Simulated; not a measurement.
# SnS (Fm-3m): convergence with basis error

Aim: find how far basis error must go before the results for SnS settle, at PBE. This setting moves, with any that are tied to it; all else stays.

All numbers are computed with an electronic-structure code; they aren't measurements. Logs are shortened: lines on timing, memory, paths and dates and some standing lists are left out, and cuts for length are marked.

## Step 1: Starting point

Symmetry: Fm-3m, No. 225, cubic system. The conventional cell has a = 5.800 Å, b = 5.800 Å, c = 5.800 Å, α = 90.00°, β = 90.00°, γ = 90.00°. Around Sn (site symmetry m-3m) lie 6 S at 2.90 Å. S (site symmetry m-3m) is surrounded by 6 Sn at 2.90 Å.

Measurements of this composition are mostly on another form, of space group No. 62.

## Step 2: With basis error 0.03 eV/atom

Input file input.yaml:

```yaml
crystal:
  lattice:
    - [0.0, 2.9, 2.9]
    - [2.9, 0.0, 2.9]
    - [2.9, 2.9, 0.0]
  atoms:
    - { symbol: Sn, position: [0.5, 0.5, 0.5] }
    - { symbol: S, position: [0.0, 0.0, 0.0] }
kpoints:
  mp_grid: { grid: [8, 8, 8] }
scf:
  occupations: { method: fermi_dirac, width: 0.05 }
hamiltonian:
  xc: pbe
  pseudopotentials: { kind: all_electron, lapw: { basis_error: 0.03 } }
output:
  forces: true
  stress: true
  eigenvalues: true
```

Potentials or basis: all-electron LAPW, scalar-relativistic.

On the command line:

```sh
> dft run input.yaml --threads 1 --pin off --max-ram 3072MiB --backend cpu --events-out ev --progress --plain --runs-dir out
```

The log of the run:

```text
Warning: RAYON_NUM_THREADS=1 ignored (pool sized by the plan → 1); use --threads N
LAPW: plane waves up to 5.488 Å⁻¹, error target 3.0e-2 eV per atom; small_component_spin mean_spin; S in spheres of 1.305 Å, 14 of its electrons in bands, Dirac shells []; Sn in spheres of 1.595 Å, 22 of its electrons in bands, Dirac shells [] (how accurate: hamiltonian.pseudopotentials.lapw.basis_error, Limitations)
Engine: dft, x86_64-unknown-linux-gnu
Pseudopotentials: kind: all_electron
Pseudopotential: Sn, LAPW, valence charge 22, lapw/all_electron/scalar/gaussian/Sn, Koelling and Harmon's equation, gaussian nucleus
Pseudopotential: S, LAPW, valence charge 14, lapw/all_electron/scalar/gaussian/S, Koelling and Harmon's equation, gaussian nucleus
Functional definition: PBE
  parameter kappa = 0.804
  parameter beta = 0.06672455060314922
  exchange = pbe_x(kappa = kappa, mu = beta*pi^2/3)
  correlation = pbe_c(beta = beta)
Crystal: 2 atoms, lattice volume = 48.778 Å³
Basis set: ecut = 114.75121848343396 eV, 137 PW (Γ), exchange–correlation at level 2
Bands: 22, of which v1, the nominal top of the filled ones, is band 18 counted from 1 (17 counted from 0)
Symmetry: 48 space group operations
Space group: Fm-3m (ITA 225), of the structure as read, at distance tolerance 3.7e-5 Å
k-points: 29 of 512
Non-local potential: Sn, projectors of the file, none
Non-local potential: S, projectors of the file, none
Initial density: superposition of atomic densities (chi_scale 0.1, normalization cell, long waves kept (reshape's long-wave potential 0.00 eV rms))
Initial wavefunctions: plane waves of lowest kinetic energy (no species holds an atomic orbital)
Functional: x = pbe(κ = 0.804, μ = 0.2195149727645171), c = pbe(β = 0.06672455060314922)
iter 1 solved again at ethr=2.69e-3 eV; its pass at ethr=1.00e-1 eV (dr2=9.70e-1 eV) is discarded
SCF iter   1: F=—  HF=-178953.245074 eV  |F-HF|=—  |Δ(HF+E_count)|=         —  Δρ=3.03e-2  dr2=9.70e-1  ethr=2.69e-3  ⟨swp⟩=2.0  Hψ=4183  notcnv=0
preconditioner: auto → none  [insulator: Δε(μ)=0.363 eV  Ē_g=17.328 eV  σ=0.050 eV  W_gap=0.95  n_scr=14 (ndim 8)  ℏωp=23.8 eV  f_vac=0.000  D(μ)=0.02/eV (n_scr^D=0)  ε∞_Penn≈2.9]
iter 2 solved again at ethr=1.41e-4 eV; its pass at ethr=2.69e-3 eV (dr2=5.09e-2 eV) is discarded
SCF iter   2: F=—  HF=-178952.966923 eV  |F-HF|=—  |Δ(HF+E_count)|=   2.78e-1  Δρ=8.89e-3  dr2=5.10e-2  ethr=1.41e-4  ⟨swp⟩=2.0  Hψ=3393  notcnv=0
SCF iter   3: F=—  HF=-178952.914394 eV  |F-HF|=—  |Δ(HF+E_count)|=   5.25e-2  Δρ=4.15e-3  dr2=1.22e-2  ethr=1.41e-4  ⟨swp⟩=2.4  Hψ=2041  notcnv=0
SCF iter   4: F=—  HF=-178952.916527 eV  |F-HF|=—  |Δ(HF+E_count)|=   2.13e-3  Δρ=4.89e-4  dr2=1.17e-4  ethr=3.38e-5  ⟨swp⟩=2.1  Hψ=1948  notcnv=0
SCF iter   5: F=—  HF=-178952.916465 eV  |F-HF|=—  |Δ(HF+E_count)|=   6.17e-5  Δρ=1.41e-4  dr2=1.31e-5  ethr=3.25e-7  ⟨swp⟩=2.8  Hψ=1953  notcnv=0
SCF iter   6: F=—  HF=-178952.916468 eV  |F-HF|=—  |Δ(HF+E_count)|=   2.23e-6  Δρ=3.39e-5  dr2=1.06e-6  ethr=3.64e-8  ⟨swp⟩=2.9  Hψ=1979  notcnv=0
SCF iter   7: F=-178952.916468 eV  HF=-178952.916468 eV  |F-HF|=1.92e-8  |Δ(HF+E_count)|=   1.49e-7  Δρ=4.54e-6  dr2=1.00e-8  ethr=2.96e-9  ⟨swp⟩=2.4  Hψ=1930  notcnv=0
SCF 1 converged in 7 iterations: F = -178952.916468 eV  dr2 = 1.00e-8
SCF converged after 7 iterations
Free energy (F): -178952.916468 eV
Harris-Foulkes:  -178952.916468 eV  (|F-HF|=1.92e-8)
Internal energy: -178952.916416 eV  (E = F + TS)
E sigma→0 (E₀):  -178952.916442 eV
Entropy (-TS):   -0.000051 eV (-0.026 meV/atom)
Fermi energy:    10.935763 eV
--- Per-component energies (eV) ---
  E_band       = -1977.874988
  E_kinetic    = 187695.558624
  E_xc         = -5195.035846
  E_electrostatic = -361453.439194  (all electrons and nuclei)
  E_smearing   = -0.000051  (= −TS)
  E_closure    = 0.000000  (closes the sum)
  E_atoms      = -178944.192787  (free atoms, spherical and without spin; not in F)
  Σ components = -178952.916468   (vs F -178952.916468, Δ=0.00e0)
  Basis errors (estimates in eV, not in F): energy 1.0e-2 per atom: plane waves 1.0e-2 (5.5e-3 summed), levels above the bands 2.9e-51, relativity 9.7e-7, radial functions 2.5e-4, core shells 6.0e-10; eigenvalues (radial functions only) 3.3e-4; not estimated: angular momenta, meshes, grids; target (lapw.basis_error) 3.0e-2; muffin-tin radii S 1.305 Å, Sn 1.595 Å
--- Forces (eV/Å), atoms counted from 1 ---
  atom   1  Sn     0.00000000    -0.00000000     0.00000000
  atom   2  S     -0.00000000    -0.00000000     0.00000000
  max |Σ_I F_I| component: 4.15e-31 eV/Å
--- Stress (GPa, compression-positive) ---
        1.351942       0.000000       0.000000
        0.000000       1.351942       0.000000
        0.000000       0.000000       1.351942
  P = ⅓ Tr σ = 1.3519 GPa (13.519 kbar)
--- Band table (eV; the first three rows and the last of 29) ---
  k-point 0: bands = ["-195.1741", "-139.9537", "-139.9537", "-139.9537", "-118.9812", "-74.7691", "-74.7691", "-74.7691", "-11.0011", "-11.0011", "-11.0011", "-10.9927", "-10.9927", "-3.3685", "5.8310", "8.0496", "8.0496", "8.0496", "15.4768", "15.4768", "15.4768", "16.5847"]
  k-point 1: bands = ["-195.1741", "-139.9537", "-139.9537", "-139.9537", "-118.9812", "-74.7691", "-74.7691", "-74.7691", "-11.0009", "-10.9996", "-10.9996", "-10.9928", "-10.9928", "-3.2428", "5.1048", "8.0682", "8.0682", "8.6585", "14.3893", "14.5935", "14.5935", "16.7672"]
  k-point 2: bands = ["-195.1741", "-139.9537", "-139.9537", "-139.9537", "-118.9812", "-74.7691", "-74.7691", "-74.7691", "-11.0007", "-11.0007", "-10.9998", "-10.9888", "-10.9888", "-2.9001", "3.8733", "8.1294", "8.1294", "9.5591", "12.9536", "13.3379", "13.3379", "17.0795"]
  k-point 28: bands = ["-195.1741", "-139.9537", "-139.9537", "-139.9537", "-118.9812", "-74.7691", "-74.7691", "-74.7691", "-11.0194", "-10.9938", "-10.9938", "-10.9907", "-10.9751", "-1.8859", "3.6982", "5.5857", "5.5857", "9.5799", "12.4100", "15.0815", "15.0815", "18.3088"]
```

It took 2.2 s on 1 thread of Intel Xeon Platinum 8375C at 2.90GHz (Ice Lake), shared host; peak memory 0.25 GiB.

Results:

* Free energy: -178952.9165 eV
* Pressure: 1.4 GPa
* Band gap on the k mesh: 0.63 eV, direct

## Step 3: With basis error 0.01 eV/atom

input.yaml, as its differences from that of step 2:

```diff
@@ -14,3 +14,3 @@
   xc: pbe
-  pseudopotentials: { kind: all_electron, lapw: { basis_error: 0.03 } }
+  pseudopotentials: { kind: all_electron, lapw: { basis_error: 0.01 } }
 output:
```

Potentials or basis: all-electron LAPW, scalar-relativistic.

On the command line:

```sh
> dft run input.yaml --threads 1 --pin off --max-ram 3072MiB --backend cpu --events-out ev --progress --plain --runs-dir out
```

It took 2.7 s on 1 thread of Intel Xeon Platinum 8375C at 2.90GHz (Ice Lake), shared host; peak memory 0.27 GiB.

Results:

```
Free energy            : -178952.9279 eV
Pressure               : 1.3 GPa
Band gap on the k mesh : 0.63 eV, direct
```

## Step 4: With basis error 0.003 eV/atom

input.yaml, as its differences from that of step 3:

```diff
@@ -14,3 +14,3 @@
   xc: pbe
-  pseudopotentials: { kind: all_electron, lapw: { basis_error: 0.01 } }
+  pseudopotentials: { kind: all_electron, lapw: { basis_error: 0.003 } }
 output:
```

On the command line:

```sh
> dft run input.yaml --threads 1 --pin off --max-ram 3072MiB --backend cpu --events-out ev --progress --plain --runs-dir out
```

It took 3.4 s on 1 thread of Intel Xeon Platinum 8375C at 2.90GHz (Ice Lake), shared host; peak memory 0.28 GiB.

What came out:

```yaml
Free_energy: -178952.9318 eV
Pressure: 1.3 GPa
Band_gap_on_the_k_mesh: 0.63 eV, direct
```

## Step 5: With basis error 0.001 eV/atom

input.yaml, as its differences from that of step 4:

```diff
@@ -14,3 +14,3 @@
   xc: pbe
-  pseudopotentials: { kind: all_electron, lapw: { basis_error: 0.003 } }
+  pseudopotentials: { kind: all_electron, lapw: { basis_error: 0.001 } }
 output:
```

On the command line:

```sh
> dft run input.yaml --threads 1 --pin off --max-ram 3072MiB --backend cpu --events-out ev --progress --plain --runs-dir out
```

It took 4.1 s on 1 thread of Intel Xeon Platinum 8375C at 2.90GHz (Ice Lake), shared host; peak memory 0.3 GiB.

What came out:

```
Free energy            : -178952.9330 eV
Pressure               : 1.3 GPa
Band gap on the k mesh : 0.63 eV, direct
```

## Step 6: With basis error 0.0003 eV/atom

input.yaml, as its differences from that of step 5:

```diff
@@ -14,3 +14,3 @@
   xc: pbe
-  pseudopotentials: { kind: all_electron, lapw: { basis_error: 0.001 } }
+  pseudopotentials: { kind: all_electron, lapw: { basis_error: 0.0003 } }
 output:
```

Potentials or basis: all-electron LAPW, scalar-relativistic.

On the command line:

```sh
> dft run input.yaml --threads 1 --pin off --max-ram 3072MiB --backend cpu --events-out ev --progress --plain --runs-dir out
```

Run time: 4.9 s. Hardware: 1 thread of Intel Xeon Platinum 8375C at 2.90GHz (Ice Lake), shared host; peak memory 0.32 GiB.

The run converged. Its results:

| Quantity | Value |
| --- | --- |
| Free energy | -178952.9333 eV |
| Pressure | 1.3 GPa |
| Band gap on the k mesh | 0.63 eV, direct |

## Step 7: With basis error 0.0001 eV/atom

input.yaml, as its differences from that of step 6:

```diff
@@ -14,3 +14,3 @@
   xc: pbe
-  pseudopotentials: { kind: all_electron, lapw: { basis_error: 0.0003 } }
+  pseudopotentials: { kind: all_electron, lapw: { basis_error: 0.0001 } }
 output:
```

On the command line:

```sh
> dft run input.yaml --threads 1 --pin off --max-ram 3072MiB --backend cpu --events-out ev --progress --plain --runs-dir out
```

Wall time 6.5 s (1 thread of Intel Xeon Platinum 8375C at 2.90GHz (Ice Lake), shared host); peak memory 0.36 GiB.

The run converged. Its results:

```
Free energy            : -178952.9334 eV
Pressure               : 1.3 GPa
Band gap on the k mesh : 0.63 eV, direct
```

## Step 8: Summary

```
   basis error  energy less the tightest run, at zero smearing (meV/atom)  pressure (GPa)  SCF cycles  CPU time (s)  peak memory (GiB)
  0.03 eV/atom                                                       8.49            1.35           7           2.2               0.25
  0.01 eV/atom                                                       2.77            1.32           7           2.7               0.27
 0.003 eV/atom                                                       0.81            1.31           7           3.4               0.28
 0.001 eV/atom                                                       0.24            1.30           7           4.1                0.3
0.0003 eV/atom                                                       0.05            1.30           7           4.9               0.32
0.0001 eV/atom                                                       0.00            1.30           7           6.5               0.36
```

Against the tightest run, the energy stays within 1 meV/atom from 0.003 eV/atom on; the pressure stays within 0.1 GPa from 0.03 eV/atom on. The tightest run that finished is the yardstick and may itself not be fully converged.

Caveats: spin-orbit coupling is left out, which moves the levels of the heavy elements.
